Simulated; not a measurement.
**In₂Pt from LDA upwards**

The starting cell is an entry of the Crystallography Open Database (1997):

```
In Pt
1.0
     0.00000    3.18200    3.18200
     3.18200    0.00000    3.18200
     3.18200    3.18200    0.00000
In Pt
2 1
Direct
  0.25000 0.25000 0.25000
  0.75000 0.75000 0.75000
  0.00000 0.00000 0.00000
```

Atoms and cell were relaxed at zero pressure with plane-wave PAW DFT (one set of PAW datasets, made under PBE, for all functionals; 420 eV; 9×9×9 Γ-centred mesh, fermi-dirac occupations of width 0.100 eV; no spin polarisation, no spin-orbit coupling, no dispersion correction), keeping the symmetry (Fm-3m, No. 225).

**Question.** How do the functionals compare with each other and with the entry?

**Answer.** The relaxed conventional cells:

```csv
functional,a (Å),volume (Å³/atom),formation energy (eV/atom)
LDA,6.312,20.96,-0.511
PBEsol,6.372,21.56,-0.486
PBE,6.476,22.64,-0.477
the entry,6.364,21.48,–
```

LDA gives the smallest volume and PBE the largest, 8.0 % more, the usual order, since LDA overbinds and PBE's gradient terms loosen the lattice. Against the entry's volume: LDA -2.4 %, PBEsol +0.4 %, PBE +5.4 %; PBEsol comes nearest. The formation energies span 0.03 eV an atom, lowest under LDA.

Caveats: each relaxation keeps the start's symmetry, so a distorted cell may lie lower; computed cells are at 0 K with fixed nuclei, while the entry holds thermal expansion, often some tenths of a per cent in volume and more in soft crystals; no spin-orbit coupling, which moves formation energies of heavy elements; formation energies are at zero smearing against the elements' usual phases under the same functional, gases as free molecules, uncorrected.

Time and hardware: 4 timed runs behind this (inputs of 3 atoms) took 6.3 to 15 s of wall time each, on 2 threads of Intel Xeon Platinum 8375C (Ice Lake). Launch command: `dft run input.yaml --threads 2 --pin off --max-ram 5632MiB --backend cpu --events-out ev --progress --plain --runs-dir out`. The hosts were shared, so the times are rough. The program was a development build.
